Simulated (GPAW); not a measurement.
Crystal: SnS2 (Berndtite-2T).

```
Sn S
1.0
     3.63900    0.00000    0.00000
    -1.81950    3.15147    0.00000
     0.00000    0.00000    5.86800
Sn S
1 2
Direct
  0.00000 0.00000 0.00000
  0.66667 0.33333 0.75000
  0.33333 0.66667 0.25000
```

Base run:

```yaml
Program: GPAW 26.7.0
Functional: MS2
Potentials_or_basis: GPAW PAW data sets (gpaw-data 1.2.1)
Cutoff: 600 eV
Basis: pw
k_mesh: 6 × 6 × 3
Occupations: fermi-dirac, width 0.05 eV
Spin: spin-orbit coupling, no magnetisation
```

Its results: band gap on the k mesh 1.81 eV, indirect (least direct gap 2.40 eV); pressure 1.3 GPa; largest force 0.122 eV/Å.

Question: The run is repeated on the same cell with these changes: functional from MS2 to TPSS; spin axis theta (degrees) from 90 to 54.7. What comes out?

Answer: Band gap on the k mesh 1.54 eV, indirect (least direct gap 2.13 eV); pressure 3.0 GPa; largest force 0.132 eV/Å.

Caveats: spin-orbit coupling was added after a scalar SCF, so levels and gaps hold it while energy, forces, pressure and moments don't; this program's spin-orbit splittings come out too wide for heavy elements; the PAW data sets were made with another functional, which shifts forces and pressure a little; this functional lacks dispersion, which binds the layers, so the pressure and a relaxed spacing across them are unreliable (some runs).

Wall times with 3 atoms in the input: MS2 band structure, 2.9 min on one thread of Arm Neoverse V2; TPSS band structure, 4.4 min on one thread of Arm Neoverse V1. The times give a sense of scale, and aren't a controlled comparison. The hosts were shared, so the times are rough.
